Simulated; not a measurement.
Crystal: SiO2.

```
Si O
1.0
     5.06907    0.00000    0.00000
    -2.53454    4.38995    0.00000
     0.00000    0.00000    8.55849
Si O
4 8
Direct
  0.33333 0.66667 0.43713
  0.33333 0.66667 0.06287
  0.66667 0.33333 0.56287
  0.66667 0.33333 0.93713
  0.42126 0.00000 0.00000
  0.33333 0.66667 0.25000
  0.66667 0.33333 0.75000
  0.00000 0.57874 0.50000
  0.57874 0.57874 0.00000
  0.57874 0.00000 0.50000
  0.42126 0.42126 0.50000
  0.00000 0.42126 0.00000
```

The cell comes from a database or a generator and needn't be the stable form of this composition.

Program: an electronic-structure code. Alike in all runs: potentials or basis built-in PAW; no spin polarisation; cell as given.

Task: Order these runs on this cell by their band gap on the k mesh, lowest first.
A. level PBE0; k mesh 6 × 6 × 2; cutoff (eV) 420; smearing fixed; level pbe0; run kind scf
B. level PBEsol; k mesh 6 × 6 × 3; cutoff (eV) 420; smearing fermi-dirac 0.05 eV
C. level HSE06; k mesh 4 × 4 × 2; cutoff (eV) 420; smearing fermi-dirac 0.05 eV
D. level LDA; k mesh 6 × 6 × 3; cutoff (eV) 420; smearing fermi-dirac 0.05 eV
E. level r2SCAN; k mesh 6 × 6 × 3; cutoff (eV) 500; smearing fermi-dirac 0.05 eV

Result: D (5.41 eV), B (5.63 eV), E (6.20 eV), C (7.34 eV), A (8.11 eV).

Caveats: odd divisions of the mesh miss points on the zone boundary, where band edges often lie, so the gap on the mesh can be too wide (some runs); the density of states is complete only up to the lowest level of the last band computed (some runs).

A k mesh can miss the band edges.

Not every run made on this cell is shown here.

Cost: 5 timed runs behind this (inputs of 12 atoms) took 15 to 82 s of wall time each (median 20 s), on 2 to 4 threads of AMD EPYC 7R13 (Zen 3) or Arm Neoverse V1, plus one NVIDIA H100 GPU for 2 of the runs. Among them: HSE06 single point, 15 s on one NVIDIA H100 GPU, with 2 threads; PBE0 band structure, 82 s on one NVIDIA H100 GPU, with 2 threads. Each time covers all that its run computed. The hosts were shared, so the times are rough. The program was a development build.
